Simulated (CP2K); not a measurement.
Runs of CP2K 2026.2 on NiSe (Sederholmite). It takes space group P6_3/mmc (No. 194, hexagonal). The conventional cell has a = 3.661 Å, b = 3.661 Å, c = 5.356 Å, α = 90.00°, β = 90.00°, γ = 120.00°. Se (site symmetry -6m2) is surrounded by 6 Ni at 2.50 Å. Ni (site symmetry -3m) has 6 Se at 2.50 Å and 2 Ni at 2.68 Å as nearest neighbours. 

| potentials or basis | fixed moment (μB) | k mesh | NGRIDS | MPI ranks | pressure (GPa) | moment (μB) |
| --- | --- | --- | --- | --- | --- | --- |
| POTENTIAL_UZH Se GTH-PBE-q6; GTH_POTENTIALS Ni GTH-PBE-q18; DZVP-MOLOPT-PBE-GTH, DZVP-MOLOPT-SR-GTH basis | 0.66 | 7 × 7 × 4 | 5 | - | 3.4 | 2.00 |
| POTENTIAL_UZH Se GTH-PBE-q6; GTH_POTENTIALS Ni GTH-PBE-q18; TZVP-MOLOPT-PBE-GTH, TZVP-MOLOPT-SR-GTH basis | - | 8 × 8 × 5 | 4 | 2 | 0.9 | 0.00 |
| POTENTIAL_UZH Se GTH-PBE-q6; GTH_POTENTIALS Ni GTH-PBE-q18; DZVP-MOLOPT-PBE-GTH, DZVP-MOLOPT-SR-GTH basis | 2.66 | 7 × 7 × 4 | 5 | - | 3.4 | 2.00 |
| POTENTIAL_UZH Se GTH-PBE-q6; GTH_POTENTIALS Ni GTH-PBE-q18; DZVP-MOLOPT-PBE-GTH, DZVP-MOLOPT-SR-GTH basis | 0.0 | 7 × 7 × 4 | 5 | - | (a) | 0.00 |
| POTENTIAL_UZH Se GTH-PBE-q6; GTH_POTENTIALS Ni GTH-PBE-q18; DZVP-MOLOPT-PBE-GTH, DZVP-MOLOPT-SR-GTH basis | 2.0 | 7 × 7 × 4 | 5 | - | 3.4 | 2.00 |

Alike in all rows: task single point; level PBE; spin collinear, ferromagnetic start; cell as given; smearing fermi-dirac 0.05 eV.

Question: Estimate the missing entries.

Answer: (a) 1.0.

Caveats: the basis of atomic orbitals isn't converged, which shifts pressures, moduli and gaps; the moment is held away from its start (some runs).

Run times: 5 timed runs behind this (PBE single point; inputs of 4 atoms) needed 64 s to 2 min of wall time each (median 2 min), on 1 to 2 threads or MPI ranks of Arm Neoverse V1. Launch command of the longest: `OMP_NUM_THREADS=1 cp2k.psmp -i nise_scf.inp -o nise_scf.out`. The hosts were shared with other jobs, which can slow a run.
